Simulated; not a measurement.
# LaBi (Fm-3m): further runs

The runs below take LaBi through single point, equation of state, with LDA.

Program: an electronic-structure code. These are calculated values, not measurements. Logs are shortened: lines on timing, memory, paths and dates and some standing lists are left out, and cuts for length are marked.

**The experiment to reproduce.**

“Tuning the electronic and the crystalline structure of LaBi by pressure”, 2016, arxiv:1607.03560 reports, for a powder of LaBi: bulk modulus 52 ± 1 GPa.

The runs below are set against these values where they give the same quantity.

## 1. Starting point

Symmetry: Fm-3m, No. 225, cubic system. Conventional cell: a = 6.565 Å, b = 6.565 Å, c = 6.565 Å, α = 90.00°, β = 90.00°, γ = 90.00°. Bi (site symmetry m-3m) is surrounded by 6 La at 3.28 Å. La (site symmetry m-3m) is surrounded by 6 Bi at 3.28 Å.

## 2. Single point, LDA, 33.25 Å³/atom (volume scaled by 0.94)

Contents of input.yaml:

```yaml
crystal:
  lattice:
    - [0.0, 3.2154914019, 3.2154914019]
    - [3.2154914019, 0.0, 3.2154914019]
    - [3.2154914019, 3.2154914019, 0.0]
  atoms:
    - { symbol: Bi, position: [0.5, 0.5, 0.5] }
    - { symbol: La, position: [0.0, 0.0, 0.0] }
kpoints:
  mp_grid: { grid: [7, 7, 7] }
scf:
  occupations: { method: fermi_dirac, width: 0.05 }
hamiltonian:
  xc: lda
  pseudopotentials: { kind: all_electron, lapw: { basis_error: 0.001 } }
output:
  forces: true
  stress: true
  eigenvalues: true
```

Potentials or basis: all-electron LAPW, scalar-relativistic.

The run is started by

```sh
> dft run input.yaml --threads 2 --pin off --max-ram 6144MiB --backend cpu --events-out ev --progress --plain --runs-dir out
```

What it wrote:

```text
Warning: RAYON_NUM_THREADS=2 ignored (pool sized by the plan → 2); use --threads N
LAPW: plane waves up to 6.708 Å⁻¹, error target 1.0e-3 eV per atom; small_component_spin mean_spin; La in spheres of 1.545 Å, 29 of its electrons in bands, Dirac shells []; Bi in spheres of 1.670 Å, 37 of its electrons in bands, Dirac shells [] (how accurate: hamiltonian.pseudopotentials.lapw.basis_error, Limitations)
Engine: dft, aarch64-unknown-linux-gnu
Pseudopotentials: kind: all_electron
Pseudopotential: Bi, LAPW, valence charge 37, lapw/all_electron/scalar/gaussian/Bi, Koelling and Harmon's equation, gaussian nucleus
Pseudopotential: La, LAPW, valence charge 29, lapw/all_electron/scalar/gaussian/La, Koelling and Harmon's equation, gaussian nucleus
Functional definition: SPW92
  exchange = slater_x
  correlation = pw_c
Crystal: 2 atoms, lattice volume = 66.492 Å³
Basis set: ecut = 171.43095320363383 eV, 331 PW (Γ), exchange–correlation at level 2
Bands: 40, of which v1, the nominal top of the filled ones, is band 33 counted from 1 (32 counted from 0)
Symmetry: 48 space group operations
Space group: Fm-3m (ITA 225), of the structure as read, at distance tolerance 4.1e-5 Å
k-points: 20 of 343
Non-local potential: Bi, projectors of the file, none
Non-local potential: La, projectors of the file, none
Initial density: superposition of atomic densities (chi_scale 0.1, normalization cell, long waves kept (reshape's long-wave potential 0.00 eV rms))
Initial wavefunctions: plane waves of lowest kinetic energy (no species holds an atomic orbital)
Functional: x = slater, c = lda
iter 1 solved again at ethr=3.36e-4 eV; its pass at ethr=1.00e-1 eV (dr2=2.22e-1 eV) is discarded
SCF iter   1: F=—  HF=-816332.148526 eV  |F-HF|=—  |Δ(HF+E_count)|=         —  Δρ=1.36e-2  dr2=2.21e-1  ethr=3.36e-4  ⟨swp⟩=2.1  Hψ=4912  notcnv=0
preconditioner: auto → none  [insulator: Δε(μ)=0.319 eV  Ē_g=16.133 eV  σ=0.050 eV  W_gap=0.79  n_scr=14 (ndim 8)  ℏωp=22.3 eV  f_vac=0.005  D(μ)=0.30/eV (n_scr^D=0)  ε∞_Penn≈2.9]
SCF iter   2: F=—  HF=-816332.089054 eV  |F-HF|=—  |Δ(HF+E_count)|=   5.95e-2  Δρ=5.50e-3  dr2=3.19e-2  ethr=3.36e-4  ⟨swp⟩=2.0  Hψ=2468  notcnv=0
iter 3 solved again at ethr=5.17e-7 eV; its pass at ethr=4.84e-5 eV (dr2=3.41e-4 eV) is discarded
SCF iter   3: F=—  HF=-816332.083847 eV  |F-HF|=—  |Δ(HF+E_count)|=   5.21e-3  Δρ=6.83e-4  dr2=3.40e-4  ethr=5.17e-7  ⟨swp⟩=2.0  Hψ=4049  notcnv=0
SCF iter   4: F=—  HF=-816332.083747 eV  |F-HF|=—  |Δ(HF+E_count)|=         —  Δρ=2.59e-4  dr2=1.02e-4  ethr=5.15e-7  ⟨swp⟩=2.5  Hψ=2435  notcnv=0
the basis was enlarged: its passes take 103.6 KiB over the memory plan, 2 of 2 planned eigensolver slots
SCF iter   5: F=—  HF=-816332.083697 eV  |F-HF|=—  |Δ(HF+E_count)|=   4.99e-5  Δρ=5.63e-5  dr2=2.40e-6  ethr=1.54e-7  ⟨swp⟩=2.0  Hψ=2423  notcnv=0
SCF iter   6: F=—  HF=-816332.083695 eV  |F-HF|=—  |Δ(HF+E_count)|=   1.92e-6  Δρ=1.56e-5  dr2=1.54e-7  ethr=3.64e-9  ⟨swp⟩=2.9  Hψ=2462  notcnv=0
SCF iter   7: F=-816332.083695 eV  HF=-816332.083695 eV  |F-HF|=1.63e-9  |Δ(HF+E_count)|=   4.17e-8  Δρ=4.71e-6  dr2=1.10e-8  ethr=2.34e-10  ⟨swp⟩=2.9  Hψ=2448  notcnv=0
SCF 1 converged in 7 iterations: F = -816332.083695 eV  dr2 = 1.10e-8
SCF converged after 7 iterations
Free energy (F): -816332.083695 eV
Harris-Foulkes:  -816332.083695 eV  (|F-HF|=1.63e-9)
Internal energy: -816332.080648 eV  (E = F + TS)
E sigma→0 (E₀):  -816332.082172 eV
Entropy (-TS):   -0.003047 eV (-1.524 meV/atom)
Fermi energy:    14.370758 eV
--- Per-component energies (eV) ---
  E_band       = -5001.020503
  E_kinetic    = 924062.923671
  E_xc         = -15869.583432
  E_electrostatic = -1724525.420887  (all electrons and nuclei)
  E_smearing   = -0.003047  (= −TS)
  E_closure    = 0.000000  (closes the sum)
  E_atoms      = -816319.847231  (free atoms, spherical and without spin; not in F)
  Σ components = -816332.083695   (vs F -816332.083695, Δ=0.00e0)
  Basis errors (estimates in eV, not in F): energy 3.6e-4 per atom: plane waves 3.3e-4 (1.8e-4 summed), levels above the bands 6.5e-22, relativity 9.9e-9, radial functions 3.2e-5, core shells 2.1e-9; eigenvalues (radial functions only) 1.0e-6; not estimated: angular momenta, meshes, grids; target (lapw.basis_error) 1.0e-3; muffin-tin radii La 1.545 Å, Bi 1.670 Å
--- Forces (eV/Å), atoms counted from 1 ---
  atom   1  Bi    -0.00000000     0.00000000    -0.00000000
  atom   2  La     0.00000000    -0.00000000     0.00000000
  max |Σ_I F_I| component: 5.00e-30 eV/Å
--- Stress (GPa, compression-positive) ---
        2.067049      -0.000000       0.000000
       -0.000000       2.067049       0.000000
        0.000000       0.000000       2.067049
  P = ⅓ Tr σ = 2.0670 GPa (20.670 kbar)
--- Band table (eV; the first three rows and the last of 20) ---
  k-point 0: bands = ["-244.0126", "-177.8807", "-177.8807", "-177.8807", "-137.6484", "-132.8785", "-132.8785", "-132.8785", "-132.8772", "-132.8772", "-132.8772", "-132.8756", "-82.2587", "-82.2587", "-82.2587", "-82.2360", "-82.2360", "-75.7649", "-75.7649", "-75.7649", "-18.0971", "-7.2408", "-7.2408", "-7.1774", "-7.1774", "-7.1774", "-1.6955", "-1.6955", "-1.6955", "3.7330", "14.6997", "14.6997", "14.6997", "15.6491", "15.6491", "15.6491", "16.2519", "16.5822", "16.5822", "16.6851"]
  k-point 1: bands = ["-244.0126", "-177.8807", "-177.8807", "-177.8807", "-137.6484", "-132.8785", "-132.8785", "-132.8785", "-132.8772", "-132.8772", "-132.8772", "-132.8756", "-82.2587", "-82.2587", "-82.2587", "-82.2360", "-82.2360", "-75.7649", "-75.7649", "-75.7649", "-18.0927", "-7.2456", "-7.2456", "-7.1774", "-7.1760", "-7.1760", "-1.7922", "-1.6855", "-1.6855", "3.9572", "13.5491", "14.0641", "14.0641", "15.6703", "15.8669", "15.8669", "16.4518", "16.5859", "16.5859", "16.6876"]
  k-point 2: bands = ["-244.0126", "-177.8807", "-177.8807", "-177.8807", "-137.6484", "-132.8785", "-132.8785", "-132.8785", "-132.8772", "-132.8772", "-132.8772", "-132.8756", "-82.2587", "-82.2587", "-82.2587", "-82.2360", "-82.2360", "-75.7649", "-75.7649", "-75.7649", "-18.0827", "-7.2567", "-7.2567", "-7.1775", "-7.1724", "-7.1724", "-1.9916", "-1.6628", "-1.6628", "4.4772", "12.0269", "13.2125", "13.2125", "15.8014", "16.2311", "16.2311", "16.6015", "16.6015", "16.6063", "16.6935"]
  k-point 19: bands = ["-244.0126", "-177.8807", "-177.8807", "-177.8807", "-137.6484", "-132.8785", "-132.8785", "-132.8785", "-132.8772", "-132.8772", "-132.8772", "-132.8756", "-82.2587", "-82.2587", "-82.2587", "-82.2360", "-82.2360", "-75.7649", "-75.7649", "-75.7649", "-18.0700", "-7.2546", "-7.2284", "-7.1750", "-7.1709", "-7.1629", "-1.9228", "-1.9053", "-1.7639", "4.5189", "12.3467", "12.9309", "13.1124", "15.8768", "16.2264", "16.4762", "16.5093", "16.5842", "16.6458", "16.6799"]
```

Wall time 3.5 s (2 threads of Arm Neoverse V2, shared host); peak memory 0.29 GiB.

What came out:

```
Free energy            : -816332.0837 eV
Pressure               : 2.1 GPa
Band gap on the k mesh : none (metal or under the smearing width)
```

Caveat: spin-orbit coupling is left out, which moves the levels of the heavy elements.

## 3. Single point, LDA, 33.95 Å³/atom (volume scaled by 0.96)

Changes to input.yaml since step 2:

```diff
@@ -2,5 +2,5 @@
   lattice:
-    - [0.0, 3.2154914019, 3.2154914019]
-    - [3.2154914019, 0.0, 3.2154914019]
-    - [3.2154914019, 3.2154914019, 0.0]
+    - [0.0, 3.2381364536, 3.2381364536]
+    - [3.2381364536, 0.0, 3.2381364536]
+    - [3.2381364536, 3.2381364536, 0.0]
   atoms:
```

Potentials or basis: all-electron LAPW, scalar-relativistic.

The run is started by

```sh
> dft run input.yaml --threads 2 --pin off --max-ram 6144MiB --backend cpu --events-out ev --progress --plain --runs-dir out
```

Run time: 3.5 s. Hardware: 2 threads of Arm Neoverse V2, shared host; peak memory 0.29 GiB.

Results (log left out):

* Free energy: -816332.0960 eV
* Pressure: 0.7 GPa
* Band gap on the k mesh: none (metal or under the smearing width)

Caveat: spin-orbit coupling is left out, which moves the levels of the heavy elements.

## 4. Single point, LDA, 34.66 Å³/atom (volume scaled by 0.98)

Changes to input.yaml since step 3:

```diff
@@ -2,5 +2,5 @@
   lattice:
-    - [0.0, 3.2381364536, 3.2381364536]
-    - [3.2381364536, 0.0, 3.2381364536]
-    - [3.2381364536, 3.2381364536, 0.0]
+    - [0.0, 3.2604691349, 3.2604691349]
+    - [3.2604691349, 0.0, 3.2604691349]
+    - [3.2604691349, 3.2604691349, 0.0]
   atoms:
```

The run is started by

```sh
> dft run input.yaml --threads 2 --pin off --max-ram 6144MiB --backend cpu --events-out ev --progress --plain --runs-dir out
```

Wall time 3.5 s (2 threads of Arm Neoverse V2, shared host); peak memory 0.29 GiB.

Results (log left out):

```
Free energy            : -816332.0973 eV
Pressure               : -0.4 GPa
Band gap on the k mesh : none (metal or under the smearing width)
```

Caveat: spin-orbit coupling is left out, which moves the levels of the heavy elements.

## 5. Single point, LDA, 35.37 Å³/atom

Changes to input.yaml since step 4:

```diff
@@ -2,5 +2,5 @@
   lattice:
-    - [0.0, 3.2604691349, 3.2604691349]
-    - [3.2604691349, 0.0, 3.2604691349]
-    - [3.2604691349, 3.2604691349, 0.0]
+    - [0.0, 3.2825, 3.2825]
+    - [3.2825, 0.0, 3.2825]
+    - [3.2825, 3.2825, 0.0]
   atoms:
```

The run is started by

```sh
> dft run input.yaml --threads 2 --pin off --max-ram 6144MiB --backend cpu --events-out ev --progress --plain --runs-dir out
```

It took 3.5 s on 2 threads of Arm Neoverse V2, shared host; peak memory 0.29 GiB.

Results (log left out):

| Quantity | Value |
| --- | --- |
| Free energy | -816332.0887 eV |
| Pressure | -1.5 GPa |
| Band gap on the k mesh | none (metal or under the smearing width) |

Caveat: spin-orbit coupling is left out, which moves the levels of the heavy elements.

## 6. Single point, LDA, 36.08 Å³/atom (volume scaled by 1.02)

Changes to input.yaml since step 5:

```diff
@@ -2,5 +2,5 @@
   lattice:
-    - [0.0, 3.2825, 3.2825]
-    - [3.2825, 0.0, 3.2825]
-    - [3.2825, 3.2825, 0.0]
+    - [0.0, 3.3042390441, 3.3042390441]
+    - [3.3042390441, 0.0, 3.3042390441]
+    - [3.3042390441, 3.3042390441, 0.0]
   atoms:
```

Potentials or basis: all-electron LAPW, scalar-relativistic.

The run is started by

```sh
> dft run input.yaml --threads 2 --pin off --max-ram 6144MiB --backend cpu --events-out ev --progress --plain --runs-dir out
```

Wall time 3.6 s (2 threads of Arm Neoverse V2, shared host); peak memory 0.29 GiB.

Results (log left out):

```yaml
Free_energy: -816332.0712 eV
Pressure: -2.4 GPa
Band_gap_on_the_k_mesh: none (metal or under the smearing width)
```

Caveat: spin-orbit coupling is left out, which moves the levels of the heavy elements.

## 7. Single point, LDA, 36.78 Å³/atom (volume scaled by 1.04)

Changes to input.yaml since step 6:

```diff
@@ -2,5 +2,5 @@
   lattice:
-    - [0.0, 3.3042390441, 3.3042390441]
-    - [3.3042390441, 0.0, 3.3042390441]
-    - [3.3042390441, 3.3042390441, 0.0]
+    - [0.0, 3.325695743, 3.325695743]
+    - [3.325695743, 0.0, 3.325695743]
+    - [3.325695743, 3.325695743, 0.0]
   atoms:
```

The run is started by

```sh
> dft run input.yaml --threads 2 --pin off --max-ram 6144MiB --backend cpu --events-out ev --progress --plain --runs-dir out
```

Run time: 4 s. Hardware: 2 threads of Arm Neoverse V2, shared host; peak memory 0.29 GiB.

Results (log left out):

```
Free energy            : -816332.0458 eV
Pressure               : -3.3 GPa
Band gap on the k mesh : none (metal or under the smearing width)
```

Caveat: spin-orbit coupling is left out, which moves the levels of the heavy elements.

## 8. Single point, LDA, 37.49 Å³/atom (volume scaled by 1.06)

Changes to input.yaml since step 7:

```diff
@@ -2,5 +2,5 @@
   lattice:
-    - [0.0, 3.325695743, 3.325695743]
-    - [3.325695743, 0.0, 3.325695743]
-    - [3.325695743, 3.325695743, 0.0]
+    - [0.0, 3.3468790896, 3.3468790896]
+    - [3.3468790896, 0.0, 3.3468790896]
+    - [3.3468790896, 3.3468790896, 0.0]
   atoms:
```

The run is started by

```sh
> dft run input.yaml --threads 2 --pin off --max-ram 6144MiB --backend cpu --events-out ev --progress --plain --runs-dir out
```

Wall time 4.3 s (2 threads of Arm Neoverse V2, shared host); peak memory 0.3 GiB.

The run converged. Its results:

```
Free energy            : -816332.0132 eV
Pressure               : -4.1 GPa
Band gap on the k mesh : none (metal or under the smearing width)
```

Caveat: spin-orbit coupling is left out, which moves the levels of the heavy elements.

## 9. Equation of state, LDA

Potentials or basis: all-electron LAPW, scalar-relativistic.

No new run: the results of the series are fitted here.

What came out:

| Item | Value |
| --- | --- |
| Equilibrium volume | 34.39 Å³/atom |
| Bulk modulus | 57 GPa |
| Pressure derivative of the bulk modulus | 4.4 |

Energy against volume, from the lowest point:
```tsv
volume (Å³/atom)	energy (meV/atom)
33.246	6.80
33.954	0.64
34.661	0.00
35.368	4.31
36.076	13.05
36.783	25.77
37.490	42.03
```

Caveat: spin-orbit coupling is left out, which moves the levels of the heavy elements. LDA usually gives volumes a few per cent too small.

## 10. Comparison with measurements

Step 9. Measured bulk modulus of LaBi: 52 GPa (powder; “Tuning the electronic and the crystalline structure of LaBi by pressure”, 2016, arxiv:1607.03560). This calculation gives 57 GPa (+9.2 %). The fit is for a static lattice scaled at fixed shape and fixed fractional positions.
